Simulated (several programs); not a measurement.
## Many methods on one cell: RbOH (P2_1/m)

RbOH (P2_1/m) from a database of computed structures, relaxed with r2SCAN in the unnamed code, was computed with several methods. The symmetry is P2_1/m (No. 11, monoclinic); conventional cell a = 4.156 Å, b = 4.180 Å, c = 5.966 Å, β = 103.6°, 16.79 Å³ an atom. Rb has 6 O at 2.79–3.30 Å and 1 H at 2.79 Å; H has 1 O at 0.96 Å and 1 Rb at 2.79 Å; O has 1 H at 0.96 Å and 6 Rb at 2.79–3.30 Å. Calculated for a static, non-magnetic cell.

```
Rb H O
1.0
     4.15638    0.00000    0.01568
     0.00000    4.18015    0.00000
    -1.42689    0.00000    5.79279
Rb H O
2 2 2
Direct
  0.17468 0.25000 0.28763
  0.82532 0.75000 0.71237
  0.47628 0.25000 0.91677
  0.52372 0.75000 0.08323
  0.32295 0.25000 0.76817
  0.67705 0.75000 0.23183
```

Gaps and times are for a single point on this cell; volume and bulk modulus come from each method's own relaxation or energy curve at fixed shape, which is too stiff where a cell has free coordinates or axes. Times are rough, from shared hosts (AMD EPYC 7R43 64-Core Processor; Arm Neoverse V1), and each method has its own mesh and cell size. A double dagger marks a value from a curve with shape and coordinates held. A star marks a curve whose lowest point is an end point. PM6 (MOPAC), PM7 (MOPAC), GFN1-xTB (tblite) treat a cluster of cells at its zone centre, which samples few k points: where these miss a band edge, the gap comes out too large for that reason alone. Gaps from k meshes are read at a limited set of points (mesh, symmetry points, PBE's band edges), so each method's own least gap may be somewhat smaller. xTB and the PM methods were fitted mostly to molecules, and can miss a solid's gap by electronvolts. Minimal bases can be far off for gaps. Times of the plane-wave rungs are withheld (a dash), since they come from other jobs, hosts and meshes; the meshes of hybrids and Hartree-Fock don't converge their gaps to the digits shown. GLLB-SC's gap includes the derivative discontinuity. d marks a direct gap, i an indirect one (no mark: not told apart), a dash a value that wasn't computed or didn't pass its checks.

```json
{"method": "PBEsol", "kind": "semilocal", "gap (eV)": "–", "own volume (Å³/atom)": "16.45", "bulk modulus (GPa)": "–", "atoms computed": "6", "processor time": "–"}
{"method": "light PBE (260 eV, its own mesh)", "kind": "light plane-wave", "gap (eV)": "3.25 i", "own volume (Å³/atom)": "–", "bulk modulus (GPa)": "–", "atoms computed": "6", "processor time": "1.3 s"}
{"method": "PM6 (MOPAC)", "kind": "semi-empirical", "gap (eV)": "11.00", "own volume (Å³/atom)": "–", "bulk modulus (GPa)": "–", "atoms computed": "cluster", "processor time": "–"}
{"method": "GFN1-xTB (tblite)", "kind": "tight binding", "gap (eV)": "3.63", "own volume (Å³/atom)": "14.81*‡", "bulk modulus (GPa)": "–", "atoms computed": "cluster", "processor time": "–"}
{"method": "PM7 (MOPAC)", "kind": "semi-empirical", "gap (eV)": "2.59", "own volume (Å³/atom)": "–", "bulk modulus (GPa)": "–", "atoms computed": "cluster", "processor time": "–"}
{"method": "LDA", "kind": "semilocal", "gap (eV)": "3.00 i", "own volume (Å³/atom)": "14.98", "bulk modulus (GPa)": "–", "atoms computed": "6", "processor time": "–"}
{"method": "PBE", "kind": "semilocal", "gap (eV)": "3.32 i", "own volume (Å³/atom)": "18.38", "bulk modulus (GPa)": "34‡", "atoms computed": "6", "processor time": "–"}
{"method": "r2SCAN", "kind": "semilocal", "gap (eV)": "3.91 i", "own volume (Å³/atom)": "16.79", "bulk modulus (GPa)": "42‡", "atoms computed": "6", "processor time": "–"}
{"method": "PBE/SZV (CP2K)", "kind": "small basis", "gap (eV)": "1.58 i", "own volume (Å³/atom)": "–", "bulk modulus (GPa)": "–", "atoms computed": "6", "processor time": "–"}
{"method": "GLLB-SC (GPAW)", "kind": "model potential", "gap (eV)": "7.41", "own volume (Å³/atom)": "–", "bulk modulus (GPa)": "–", "atoms computed": "6", "processor time": "–"}
{"method": "PBE+SOC", "kind": "semilocal", "gap (eV)": "3.32 i", "own volume (Å³/atom)": "–", "bulk modulus (GPa)": "–", "atoms computed": "6", "processor time": "–"}
{"method": "PBE/DZVP (CP2K)", "kind": "small basis", "gap (eV)": "3.24 i", "own volume (Å³/atom)": "17.66‡", "bulk modulus (GPa)": "37‡", "atoms computed": "6", "processor time": "–"}
{"method": "HSE06", "kind": "hybrid", "gap (eV)": "4.94 i", "own volume (Å³/atom)": "–", "bulk modulus (GPa)": "–", "atoms computed": "6", "processor time": "–"}
{"method": "PBE0", "kind": "hybrid", "gap (eV)": "5.68 i", "own volume (Å³/atom)": "–", "bulk modulus (GPa)": "–", "atoms computed": "6", "processor time": "–"}
{"method": "Hartree-Fock", "kind": "exact exchange", "gap (eV)": "13.19 i", "own volume (Å³/atom)": "–", "bulk modulus (GPa)": "–", "atoms computed": "6", "processor time": "–"}
{"method": "DDH-PBE0", "kind": "hybrid", "gap (eV)": "7.17 i", "own volume (Å³/atom)": "–", "bulk modulus (GPa)": "–", "atoms computed": "6", "processor time": "–"}
```

Against HSE06 (4.94 eV) the nearest gap at the points sampled is that of PBE0 (+0.74 eV) and the farthest that of Hartree-Fock (+8.26 eV). HSE06 is only a yardstick of convenience: for gaps this wide it usually falls short of measured ones, so a larger value can be the better one.

Volumes against r2SCAN's: PBEsol -2.0 %, LDA -10.8 %, PBE +9.5 %.

Runs without a result: GFN2-xTB (tblite) (single point).

Only the rows marked +SOC include spin-orbit coupling.
